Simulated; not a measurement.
# Ag3Sn: a relaxation, part 2 of 2

Aim: relax the cell and atoms of Ag3Sn.

DFT PBE, scalar-relativistic, plane waves, PAW. Earlier steps stand in the parts before.

## (3) Relaxing cell and atoms

Contents of input.yaml:

```yaml
crystal:
  lattice:
    - [4.7802, 0.0, 0.0]
    - [0.0, 5.968, 0.0]
    - [0.0, 0.0, 5.1843]
  atoms:
    - { symbol: Ag, position: [0.0, 0.75, 0.3369] }
    - { symbol: Ag, position: [0.0, 0.25, 0.3369] }
    - { symbol: Ag, position: [0.5, 0.25, 0.6631] }
    - { symbol: Ag, position: [0.5, 0.75, 0.6631] }
    - { symbol: Ag, position: [0.5, 0.0, 0.1723] }
    - { symbol: Ag, position: [0.0, 0.5, 0.8277] }
    - { symbol: Sn, position: [0.0, 0.0, 0.8313] }
    - { symbol: Sn, position: [0.5, 0.5, 0.1687] }
basis:
  ecutwfc: 420
kpoints:
  mp_grid: { grid: [8, 6, 8] }
hamiltonian:
  xc: pbe
scf:
  occupations: { method: gaussian, width: 0.1 }
output:
  forces: true
  stress: true
  eigenvalues: true
relax:
  adjacent_minimum: "off"
  f_tol: 0.005
  max_steps: 80
  cell: { stress_tol: 0.05 }
```

Command:

```bash
> dft run input.yaml --threads 2 --pin off --max-ram 5120MiB --backend cpu --events-out ev --progress --plain --runs-dir out
```

Log:

```text
Warning: RAYON_NUM_THREADS=2 ignored (pool sized by the plan → 2); use --threads N
Engine: dft, x86_64-unknown-linux-gnu
Pseudopotentials: kind: paw
Pseudopotential: Ag, paw, valence charge 19, recommended cutoff 420 eV (normal), Ag.paw
Pseudopotential: Sn, paw, valence charge 14, recommended cutoff 420 eV (normal), Sn.paw
Functional definition: PBE
  parameter kappa = 0.804
  parameter beta = 0.06672455060314922
  exchange = pbe_x(kappa = kappa, mu = beta*pi^2/3)
  correlation = pbe_c(beta = beta)
Crystal: 8 atoms, lattice volume = 147.899 Å³
Basis set: ecut = 420 eV, 2889 PW (Γ), exchange–correlation on 64×80×72 points (8 copies of the dense FFT grid, shifted against one another)
Bands: 86, of which v1, the nominal top of the filled ones, is band 71 counted from 1 (70 counted from 0)
Symmetry: 8 space group operations
Space group: Pmmn (ITA 59), of the structure as read, at distance tolerance 5.3e-5 Å
k-points: 100 of 384
Non-local potential: Ag, projectors of the file, l = 0: 3, l = 1: 2, l = 2: 2, l = 3: 1
Non-local potential: Sn, projectors of the file, l = 0: 2, l = 1: 2, l = 2: 2, l = 3: 2
PAW form: soft (Blöchl's): semilocal exchange-correlation on the pseudo side does not see the compensation charge
PAW one-centre angular grid: Ag, 590 points (default); XC on 64 Gauss nodes
PAW one-centre angular grid: Sn, 590 points (default); XC on 64 Gauss nodes
Initial density: superposition of atomic densities (neutral atoms: chi_scale 0, normalization atom), corrected by the library's trained network
Initial wavefunctions: pseudopotential atomic-orbital guess
Functional: x = pbe(κ = 0.804, μ = 0.2195149727645171), c = pbe(β = 0.06672455060314922)
SCF iter   1: F=—  HF=-57591.844991 eV  |F-HF|=—  |Δ(HF+E_count)|=         —  Δρ=1.87e-3  dr2=3.74e-3  ethr=1.77e-3  ⟨swp⟩=5.9  Hψ=31670  notcnv=0  defer=114
preconditioner: auto → Kerker (q_TF=auto, 2.710 Å⁻¹)  [metal: Δε(μ)=0.063 eV  Ē_g=13.603 eV  σ=0.100 eV  W_gap=0.33  n_scr=44 (ndim 8)  ℏωp=29.6 eV  f_vac=0.000  D(μ)=1.68/eV (n_scr^D=6)]
SCF iter   2: F=—  HF=-57591.845901 eV  |F-HF|=—  |Δ(HF+E_count)|=   9.10e-4  Δρ=1.07e-3  dr2=1.23e-3  ethr=2.63e-6  ⟨swp⟩=2.1  Hψ=13802  notcnv=0  defer=212
SCF iter   3: F=—  HF=-57591.846171 eV  |F-HF|=—  |Δ(HF+E_count)|=   2.70e-4  Δρ=2.91e-4  dr2=1.74e-4  ethr=8.69e-7  ⟨swp⟩=2.0  Hψ=11369  notcnv=0  defer=212
SCF iter   4: F=—  HF=-57591.846150 eV  |F-HF|=—  |Δ(HF+E_count)|=   2.03e-5  Δρ=8.85e-5  dr2=1.17e-5  ethr=1.23e-7  ⟨swp⟩=2.1  Hψ=11435  notcnv=0  defer=212
SCF iter   5: F=—  HF=-57591.845917 eV  |F-HF|=—  |Δ(HF+E_count)|=   2.34e-4  Δρ=2.41e-5  dr2=1.37e-6  ethr=8.20e-9  ⟨swp⟩=2.7  Hψ=14206  notcnv=0  defer=212
SCF iter   6: F=—  HF=-57591.845916 eV  |F-HF|=—  |Δ(HF+E_count)|=   3.60e-7  Δρ=8.38e-6  dr2=1.29e-7  ethr=9.64e-10  ⟨swp⟩=2.0  Hψ=12464  notcnv=0  defer=212
SCF iter   7: F=-57591.845916 eV  HF=-57591.845916 eV  |F-HF|=7.92e-9  |Δ(HF+E_count)|=  6.40e-10  Δρ=2.50e-6  dr2=1.27e-8  ethr=7.04e-11  ⟨swp⟩=9.3  Hψ=38126  notcnv=0
SCF 1 converged in 7 iterations: F = -57591.845916 eV  dr2 = 1.27e-8
relax step   1: F+E_penalty+E_count = -57591.84591633 eV  Δ(F+E_penalty+E_count) = +0.000e0 eV  max|allowed force component| = 3.194e-2 eV/Å  Δτ_max = 0.0000 Å  P = +4.433 GPa  Ω = 147.899 Å³  (7 SCF iters, dr2 threshold 1.00e-7 eV, accepted)
Crystal: 8 atoms, lattice volume = 164.050 Å³
Basis set: ecut = 420 eV, 3197 PW (Γ), exchange–correlation on 64×80×72 points (8 copies of the dense FFT grid, shifted against one another)
Initial density: handed on by an earlier stage of this run
Initial wavefunctions: those handed on with the density
iter 1 solved again at ethr=1.61e-4 eV; its pass at ethr=3.10e-3 eV (dr2=2.29e-1 eV) is discarded
SCF iter   1: F=—  HF=-57591.897942 eV  |F-HF|=—  |Δ(HF+E_count)|=         —  Δρ=1.01e-2  dr2=2.31e-1  ethr=1.61e-4  ⟨swp⟩=2.3  Hψ=38547  notcnv=0
preconditioner: auto → Kerker (q_TF=auto, 2.663 Å⁻¹)  [metal: Δε(μ)=0.004 eV  Ē_g=12.998 eV  σ=0.100 eV  W_gap=0.02  n_scr=44 (ndim 8)  ℏωp=28.1 eV  f_vac=0.000  D(μ)=1.90/eV (n_scr^D=6)]
SCF iter   2: F=—  HF=-57591.844114 eV  |F-HF|=—  |Δ(HF+E_count)|=   5.38e-2  Δρ=3.90e-3  dr2=3.39e-2  ethr=1.61e-4  ⟨swp⟩=2.1  Hψ=11069  notcnv=0
SCF iter   3: F=—  HF=-57591.836638 eV  |F-HF|=—  |Δ(HF+E_count)|=   7.48e-3  Δρ=1.83e-3  dr2=5.80e-3  ethr=2.39e-5  ⟨swp⟩=1.2  Hψ=8974  notcnv=0
SCF iter   4: F=—  HF=-57591.835968 eV  |F-HF|=—  |Δ(HF+E_count)|=   6.70e-4  Δρ=3.32e-4  dr2=1.29e-4  ethr=4.09e-6  ⟨swp⟩=2.7  Hψ=15815  notcnv=0
SCF iter   5: F=—  HF=-57591.835579 eV  |F-HF|=—  |Δ(HF+E_count)|=   3.88e-4  Δρ=8.75e-5  dr2=1.52e-5  ethr=9.11e-8  ⟨swp⟩=2.0  Hψ=12256  notcnv=0
SCF iter   6: F=-57591.835578 eV  HF=-57591.835579 eV  |F-HF|=2.46e-7  |Δ(HF+E_count)|=   6.70e-7  Δρ=1.83e-5  dr2=6.12e-7  ethr=5.63e-10  ⟨swp⟩=8.1  Hψ=43267  notcnv=0
SCF 2 converged in 6 iterations: F = -57591.835578 eV  dr2 = 6.12e-7
relax step   2: F+E_penalty+E_count = -57591.83557842 eV  Δ(F+E_penalty+E_count) = +1.034e-2 eV  max|allowed force component| = 2.134e-2 eV/Å  Δτ_max = 0.0113 Å  P = -3.639 GPa  Ω = 164.050 Å³  energy of the carried Pulay correction = -6.073e-3 eV  (6 SCF iters, dr2 threshold 8.00e-7 eV, rejected (line search))
Crystal: 8 atoms, lattice volume = 155.029 Å³
Basis set: ecut = 420 eV, 3013 PW (Γ), exchange–correlation on 64×80×72 points (8 copies of the dense FFT grid, shifted against one another)
iter 1 solved again at ethr=4.19e-5 eV; its pass at ethr=3.10e-3 eV (dr2=5.96e-2 eV) is discarded
SCF iter   1: F=—  HF=-57591.959724 eV  |F-HF|=—  |Δ(HF+E_count)|=         —  Δρ=5.44e-3  dr2=6.10e-2  ethr=4.19e-5  ⟨swp⟩=1.5  Hψ=35300  notcnv=0
preconditioner: auto → Kerker (q_TF=auto, 2.689 Å⁻¹)  [metal: Δε(μ)=0.070 eV  Ē_g=13.243 eV  σ=0.100 eV  W_gap=0.35  n_scr=44 (ndim 8)  ℏωp=28.9 eV  f_vac=0.000  D(μ)=1.75/eV (n_scr^D=6)]
SCF iter   2: F=—  HF=-57591.945419 eV  |F-HF|=—  |Δ(HF+E_count)|=   1.43e-2  Δρ=2.04e-3  dr2=8.44e-3  ethr=4.19e-5  ⟨swp⟩=2.2  Hψ=11439  notcnv=0
SCF iter   3: F=—  HF=-57591.943548 eV  |F-HF|=—  |Δ(HF+E_count)|=   1.87e-3  Δρ=9.48e-4  dr2=1.37e-3  ethr=5.94e-6  ⟨swp⟩=1.7  Hψ=9724  notcnv=0
SCF iter   4: F=—  HF=-57591.943373 eV  |F-HF|=—  |Δ(HF+E_count)|=   1.76e-4  Δρ=1.57e-4  dr2=2.79e-5  ethr=9.65e-7  ⟨swp⟩=2.6  Hψ=14049  notcnv=0
SCF iter   5: F=—  HF=-57591.943016 eV  |F-HF|=—  |Δ(HF+E_count)|=   3.56e-4  Δρ=3.66e-5  dr2=2.72e-6  ethr=1.97e-8  ⟨swp⟩=2.2  Hψ=12351  notcnv=0
SCF iter   6: F=—  HF=-57591.943019 eV  |F-HF|=—  |Δ(HF+E_count)|=   2.40e-6  Δρ=8.27e-6  dr2=1.16e-7  ethr=1.91e-9  ⟨swp⟩=2.0  Hψ=12049  notcnv=0
SCF iter   7: F=—  HF=-57591.943019 eV  |F-HF|=—  |Δ(HF+E_count)|=   8.47e-9  Δρ=3.71e-6  dr2=2.63e-8  ethr=8.16e-11  ⟨swp⟩=2.0  Hψ=13244  notcnv=0
SCF iter   8: F=—  HF=-57591.943019 eV  |F-HF|=—  |Δ(HF+E_count)|=   1.78e-9  Δρ=1.12e-6  dr2=2.33e-9  ethr=1.85e-11  ⟨swp⟩=2.2  Hψ=13278  notcnv=0
SCF iter   9: F=—  HF=-57591.943019 eV  |F-HF|=—  |Δ(HF+E_count)|=  1.09e-10  Δρ=6.07e-7  dr2=5.37e-10  ethr=1.64e-12  ⟨swp⟩=2.0  Hψ=14854  notcnv=0
SCF iter  10: F=-57591.943019 eV  HF=-57591.943019 eV  |F-HF|=1.46e-11  |Δ(HF+E_count)|=  1.09e-10  Δρ=1.52e-7  dr2=5.05e-11  ethr=1.00e-12  ⟨swp⟩=2.9  Hψ=30743  notcnv=0
SCF 3 converged in 10 iterations: F = -57591.943019 eV  dr2 = 5.05e-11
relax step   3: F+E_penalty+E_count = -57591.94301880 eV  Δ(F+E_penalty+E_count) = -9.710e-2 eV  max|allowed force component| = 9.323e-3 eV/Å  Δτ_max = 0.0054 Å  P = +0.179 GPa  Ω = 155.029 Å³  energy of the carried Pulay correction = -2.761e-3 eV  (10 SCF iters, accepted)
[... 8 lines left out ...]
relax step   4: F+E_penalty+E_count = -57591.94349803 eV  Δ(F+E_penalty+E_count) = -4.792e-4 eV  max|allowed force component| = 5.140e-3 eV/Å  Δτ_max = 0.0024 Å  P = -0.007 GPa  Ω = 155.391 Å³  energy of the carried Pulay correction = -2.897e-3 eV  (4 SCF iters, dr2 threshold 3.14e-7 eV, accepted)
[... 10 lines left out ...]
relax step   5: F+E_penalty+E_count = -57591.94355128 eV  Δ(F+E_penalty+E_count) = -5.324e-5 eV  max|allowed force component| = 2.331e-3 eV/Å  Δτ_max = 0.0016 Å  P = +0.002 GPa  Ω = 155.375 Å³  energy of the carried Pulay correction = -2.891e-3 eV  (6 SCF iters, dr2 threshold 1.65e-9 eV, accepted)
Basis set: ecut = 420 eV, 3013 PW (Γ), exchange–correlation on 72×90×72 points (8 copies of the dense FFT grid, shifted against one another)
Initial wavefunctions: pseudopotential atomic-orbital guess (no wavefunctions were taken with the density)
iter 1 solved again at ethr=3.22e-8 eV; its pass at ethr=3.10e-3 eV (dr2=4.57e-5 eV) is discarded
SCF iter   1: F=—  HF=-57591.946089 eV  |F-HF|=—  |Δ(HF+E_count)|=         —  Δρ=1.28e-4  dr2=3.77e-6  ethr=3.22e-8  ⟨swp⟩=3.7  Hψ=53779  notcnv=0
SCF iter   2: F=—  HF=-57591.946102 eV  |F-HF|=—  |Δ(HF+E_count)|=   1.35e-5  Δρ=6.30e-5  dr2=8.75e-7  ethr=2.66e-9  ⟨swp⟩=3.0  Hψ=18274  notcnv=0
SCF iter   3: F=—  HF=-57591.946109 eV  |F-HF|=—  |Δ(HF+E_count)|=   6.65e-6  Δρ=1.66e-5  dr2=7.00e-8  ethr=6.16e-10  ⟨swp⟩=2.5  Hψ=15599  notcnv=0
SCF iter   4: F=—  HF=-57591.946109 eV  |F-HF|=—  |Δ(HF+E_count)|=   3.67e-7  Δρ=1.07e-6  dr2=8.07e-10  ethr=4.93e-11  ⟨swp⟩=2.0  Hψ=12292  notcnv=0
SCF iter   5: F=—  HF=-57591.946109 eV  |F-HF|=—  |Δ(HF+E_count)|=  9.46e-10  Δρ=3.34e-7  dr2=1.48e-10  ethr=1.00e-12  ⟨swp⟩=6.7  Hψ=34881  notcnv=0
SCF iter   6: F=-57591.946109 eV  HF=-57591.946109 eV  |F-HF|=2.18e-11  |Δ(HF+E_count)|=  1.46e-11  Δρ=8.16e-8  dr2=9.01e-12  ethr=1.00e-12  ⟨swp⟩=4.1  Hψ=26774  notcnv=0
SCF 6 converged in 6 iterations: F = -57591.946109 eV  dr2 = 9.01e-12
relax step   6: F+E_penalty+E_count = -57591.94610919 eV  Δ(F+E_penalty+E_count) = -2.558e-3 eV  max|allowed force component| = 2.299e-3 eV/Å  Δτ_max = 0.0000 Å  P = -0.013 GPa  Ω = 155.375 Å³  stress off target by 1.59e-2 GPa  SCF on the basis re-selected at this cell (its energy is not comparable with the rows above)  (6 SCF iters)
basis re-selected at this cell: Δ(F+E_penalty+E_count) = -2.558e-3 eV, ΔP = -0.015 GPa vs the last step (what re-selecting the basis moved, of the pressure what is left beyond the Pulay correction that the steps carried, after the strain that the cell walked since its last selection, with what the two solves' SCF thresholds leave and, on support functions, any second-order correction that the steps lacked; it is no measure of the basis error at this ecutwfc). The dense FFT grid was sized anew with the basis: this SCF ran on 36×45×36 points, the steps before it on 32×40×36, so part of this shift can come from that change (see relax.cell in the input reference). This SCF's stress stands 1.59e-2 GPa from its target on what of the cell is left free (relax.cell.stress_tol is 5.00e-2 GPa) and its largest allowed force component is 2.30e-3 eV/Å (relax.f_tol is 5.00e-3 eV/Å): within both
SCF converged after 6 iterations
Free energy (F): -57591.946109 eV
Harris-Foulkes:  -57591.946109 eV  (|F-HF|=2.18e-11)
Internal energy: -57591.937405 eV  (E = F + TS)
E sigma→0 (E₀):  -57591.941757 eV
Entropy (-TS):   -0.008704 eV (-1.088 meV/atom)
Fermi energy:    15.415144 eV
--- Per-component energies (eV) ---
  E_band       = -1692.846321
  E_kinetic    = 3535.025786
  E_local      = -15850.859809  (includes V_loc(G=0)·N_el)
  E_nonlocal   = 416.197076
  E_hartree    = 7495.020877
  E_xc         = -1873.084653
  E_vxc        = -1600.090810  (∫ρ·V_xc dr)
  E_paw        = -31687.100785  (= ΣΔE_a)
  E_vpaw       = -3183.161830  (= ΣTr[D̂ρ^β])
  E_aug_tail   = 0.001855  (compensation charges beyond the density's cutoff)
  E_ewald      = -19627.137752
  E_smearing   = -0.008704  (= −TS)
  E_closure    = -0.000000  (closes the sum)
  Σ components = -57591.946109   (vs F -57591.946109, Δ=0.00e0)
--- Forces (eV/Å), atoms counted from 1 ---
  atom   1  Ag     0.00000000    -0.00060553    -0.00021698
  atom   2  Ag     0.00000000     0.00060553    -0.00021698
  atom   3  Ag    -0.00000000    -0.00060553     0.00021698
  atom   4  Ag    -0.00000000     0.00060553     0.00021698
  atom   5  Ag     0.00000000     0.00000000     0.00149820
  atom   6  Ag    -0.00000000     0.00000000    -0.00149820
  atom   7  Sn     0.00000000     0.00000000     0.00229870
  atom   8  Sn    -0.00000000     0.00000000    -0.00229870
  max |Σ_I F_I| component: 0.00e0 eV/Å
--- Stress (GPa, compression-positive) ---
       -0.014890       0.000000       0.000000
        0.000000      -0.015892       0.000000
        0.000000       0.000000      -0.009045
  P = ⅓ Tr σ = -0.0133 GPa (-0.133 kbar)
--- Band table (eV; the first three rows and the last of 100) ---
  k-point 0: bands = ["-76.8177", "-76.8130", "-76.8124", "-76.8095", "-76.8076", "-76.8058", "-40.3346", "-40.3262", "-40.3165", "-40.3138", "-40.3072", "-40.3051", "-40.3048", "-40.3040", "-40.2977", "-40.2974", "-40.2895", "-40.2769", "-40.2736", "-40.2636", "-40.2590", "-40.2519", "-40.2505", "-40.2489", "-6.0943", "-6.0891", "-6.0880", "-6.0878", "-6.0875", "-6.0858", "-6.0851", "-6.0810", "-6.0809", "-6.0742", "5.6653", "7.3517", "9.4881", "9.5965", "9.6477", "9.6535", "9.6668", "9.8366", "9.8998", "9.9315", "10.0747", "10.2749", "10.3103", "10.3469", "10.5111", "10.5360", "10.5876", "10.6843", "10.7614", "10.9114", "10.9757", "11.1092", "11.1641", "11.1875", "11.3451", "11.4482", "11.5094", "11.5933", "11.5972", "11.8522", "11.8654", "11.9240", "13.1240", "13.2723", "13.2853", "14.3591", "15.7430", "15.9382", "16.8802", "17.5797", "17.6862", "18.9359", "18.9945", "19.7229", "19.7822", "20.3491", "20.5456", "21.7852", "22.4980", "23.3757", "23.7808", "23.8542"]
  k-point 1: bands = ["-76.8176", "-76.8130", "-76.8125", "-76.8095", "-76.8075", "-76.8059", "-40.3343", "-40.3259", "-40.3166", "-40.3137", "-40.3092", "-40.3075", "-40.3037", "-40.3014", "-40.2987", "-40.2972", "-40.2867", "-40.2770", "-40.2739", "-40.2632", "-40.2599", "-40.2519", "-40.2517", "-40.2488", "-6.0939", "-6.0891", "-6.0882", "-6.0880", "-6.0872", "-6.0857", "-6.0851", "-6.0813", "-6.0810", "-6.0742", "5.7415", "7.3403", "9.3888", "9.5328", "9.6197", "9.6392", "9.7888", "9.8122", "9.8387", "9.9975", "10.0640", "10.3658", "10.3658", "10.3773", "10.4858", "10.5666", "10.5960", "10.7157", "10.7398", "10.8747", "11.0042", "11.0861", "11.1523", "11.1838", "11.2908", "11.3373", "11.4427", "11.6065", "11.6388", "11.8442", "11.8807", "11.9193", "12.6237", "13.2803", "13.3929", "15.0935", "15.5192", "16.1550", "16.4447", "17.5944", "17.6281", "18.9118", "18.9395", "19.8593", "20.0043", "20.2047", "20.3185", "22.6278", "22.8293", "23.2141", "23.3393", "23.5456"]
  k-point 2: bands = ["-76.8173", "-76.8130", "-76.8126", "-76.8095", "-76.8074", "-76.8061", "-40.3336", "-40.3249", "-40.3171", "-40.3137", "-40.3127", "-40.3083", "-40.3064", "-40.3002", "-40.2955", "-40.2941", "-40.2830", "-40.2770", "-40.2746", "-40.2625", "-40.2624", "-40.2548", "-40.2519", "-40.2485", "-6.0931", "-6.0893", "-6.0886", "-6.0884", "-6.0868", "-6.0856", "-6.0851", "-6.0823", "-6.0810", "-6.0741", "5.9572", "7.2832", "9.2413", "9.4434", "9.5768", "9.6432", "9.7889", "9.8286", "9.9517", "9.9667", "10.0438", "10.3655", "10.4029", "10.4646", "10.5467", "10.6027", "10.6113", "10.6974", "10.7670", "10.7747", "11.0000", "11.0804", "11.1082", "11.1210", "11.1728", "11.3155", "11.3339", "11.6345", "11.6437", "11.7091", "11.9002", "11.9175", "12.3368", "13.2824", "14.0192", "14.5889", "15.6503", "16.0917", "17.0391", "17.2477", "17.5249", "18.8071", "18.9141", "19.2727", "20.0777", "20.8788", "21.4857", "21.5327", "22.5886", "23.0547", "23.5057", "24.0335"]
  k-point 99: bands = ["-76.8128", "-76.8128", "-76.8126", "-76.8126", "-76.8075", "-76.8075", "-40.3301", "-40.3301", "-40.3145", "-40.3145", "-40.3033", "-40.3033", "-40.3001", "-40.3001", "-40.2893", "-40.2893", "-40.2806", "-40.2806", "-40.2769", "-40.2769", "-40.2584", "-40.2584", "-40.2576", "-40.2576", "-6.0874", "-6.0874", "-6.0871", "-6.0871", "-6.0856", "-6.0856", "-6.0827", "-6.0827", "-6.0798", "-6.0798", "7.3226", "7.3226", "9.3660", "9.3660", "9.7030", "9.7030", "9.8225", "9.8225", "10.0820", "10.0820", "10.1988", "10.1988", "10.4475", "10.4475", "10.5725", "10.5725", "10.6719", "10.6719", "10.7861", "10.7861", "10.8344", "10.8344", "11.0647", "11.0647", "11.0795", "11.0795", "11.6391", "11.6391", "11.6939", "11.6939", "11.8507", "11.8507", "12.4736", "12.4736", "12.6506", "12.6506", "12.6660", "12.6660", "19.8501", "19.8501", "19.9547", "19.9547", "21.0395", "21.0395", "21.7267", "21.7267", "23.2197", "23.2197", "23.5621", "23.5621", "23.8104", "23.8104"]
--- Relaxed structure (5 steps of the walk, 4 accepted, 1 SCFs on fresh bases) ---
  F+E_penalty+E_count = -57591.94610919 eV   max|allowed force component| = 2.299e-3 eV/Å   (the final SCF, on the basis selected at the relaxed cell)
  cell:  # Å, volume = 155.3752 Å³
    - [4.887606168301823, -2.9594674808506014e-33, -9.90070495670939e-18]
    - [-4.129535932836281e-33, 6.042224493149762, 8.693759510870975e-34]
    - [-1.0737673048631543e-17, 7.552120883412936e-34, 5.261246842460616]
  atoms:
    - { symbol: Ag, position: [-9.089770718990551e-21, 0.7490262413388464, 0.33705098320397137] }
    - { symbol: Ag, position: [-9.089770718990551e-21, 0.2509737586611534, 0.33705098320397137] }
    - { symbol: Ag, position: [0.5, 0.24902624133884657, 0.6629490167960288] }
    - { symbol: Ag, position: [0.5, 0.7509737586611533, 0.6629490167960288] }
    - { symbol: Ag, position: [0.5, 1.1354329051666463e-21, 0.17410785789097355] }
    - { symbol: Ag, position: [1.0884001192995105e-19, 0.5, 0.8258921421090266] }
    - { symbol: Sn, position: [-9.890422059426466e-20, 1.135432905166574e-21, 0.8329428220879562] }
    - { symbol: Sn, position: [0.5, 0.5, 0.16705717791204389] }
```

Run time: 11 min. Hardware: 2 threads of Intel Xeon at 2.50GHz (Skylake/Cascade Lake), shared host; peak memory 1.1 GiB.

Relaxation path:

```
step  E - E(step 1) (eV/cell)  largest force component (eV/Å)  pressure (GPa)  volume (Å³)
   1                   0.0000                          0.0319            4.43       147.90
   2                   0.0103                          0.0213           -3.64       164.05
   3                  -0.0971                          0.0093            0.18       155.03
   4                  -0.0976                          0.0051           -0.01       155.39
   5                  -0.0976                          0.0023            0.00       155.38
   6                  -0.1002                          0.0023           -0.01       155.38
```

Step 1 is the start. Step 6 repeats the geometry before it on a plane-wave basis chosen anew for that cell, so its energy need not be comparable with the rows above. Step 2 was tried and not accepted.

|  | before | after | change |
| --- | --- | --- | --- |
| a (Å) | 4.780 | 4.888 | +2.2 % |
| b (Å) | 5.968 | 6.042 | +1.2 % |
| c (Å) | 5.184 | 5.261 | +1.5 % |
| volume (Å³/atom) | 18.49 | 19.42 | +5.1 % |
| shortest distance (Å) | 2.928 | 2.980 | +1.8 % |
| space group (0.01 Å) | Pmmn | Pmmn | same |

The run keeps the 8 symmetry operations of the start, so it could not have lowered the symmetry.

## (4) Outcome

What follows sums up all 2 parts. Changes of volume or cell count from the first structure of part 1.

```
                                                               quantity                                                                      value
                                                           relaxed cell  a = 4.888 Å, b = 6.042 Å, c = 5.261 Å, α = 90.00°, β = 90.00°, γ = 90.00°
                                                   space group (0.01 Å)                                                              Pmmn (No. 59)
                                                                 volume                                                              19.42 Å³/atom
formation energy (elements from runs with the same settings, not shown)                                                              -0.03 eV/atom
                                                        gap on the mesh                                                               none (metal)
```

In words: The relaxed volume is 5.1 % larger than at the start. PBE usually gives cells somewhat too large.
